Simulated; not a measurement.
**CsCaBr3: two-dimensional strain map**

Method: DFT PBE, scalar-relativistic, plane waves, PAW. Cutoff 420 eV, Γ-centred 4×4×4 k-points, Gaussian smearing of 0.05 eV. Spin–orbit coupling is left out, which matters for the heavy elements here. No spin polarisation. Energies are free energies at this smearing, counted from the undisturbed cell; pressure is positive in compression.

Zero of the scan (as given, not relaxed at this level; it stands at 0.6 GPa, and it needn't be the usual structure):

```
Cs Ca Br
1.0
     5.70867    0.00000    0.00000
     0.00000    5.70867    0.00000
     0.00000    0.00000    5.70867
Cs Ca Br
1 1 3
Cartesian
  0.0000 0.0000 0.0000
  2.8543 2.8543 2.8543
  2.8543 0.0000 2.8543
  0.0000 2.8543 2.8543
  2.8543 2.8543 0.0000
```

The cell is strained by p along both x and y and by q along z, fractional coordinates fixed. Points are written (p, q).

Energy above the undisturbed cell in meV/atom (a dash: not computed):

```
 p \ q  -0.030  0.000  0.030
-0.030    36.4   22.2   18.3
 0.000    10.0    0.0    0.0
 0.030     7.9    1.7    5.3
```

Pressure in GPa:

| p \ q | -0.030 | 0.000 | 0.030 |
| --- | --- | --- | --- |
| -0.030 | 3.1 | 2.3 | 1.6 |
| 0.000 | 1.4 | 0.6 | 0.1 |
| 0.030 | 0.2 | -0.5 | -1.0 |

Gap on the k-mesh in eV:

| p \ q | -0.030 | 0.000 | 0.030 |
| --- | --- | --- | --- |
| -0.030 | 4.69 | 4.62 | 4.48 |
| 0.000 | 4.55 | 4.48 | 4.36 |
| 0.030 | 4.36 | 4.29 | 4.22 |

Symmetry holds off the tilts and polar distortions that many cubic perovskites undergo.

Time and hardware: 9 of the runs behind this (PBE single point; inputs of 5 atoms) needed 3.3 to 5.9 s of wall time each (median 5.5 s), on one thread (processor not recorded). The program was a development build.
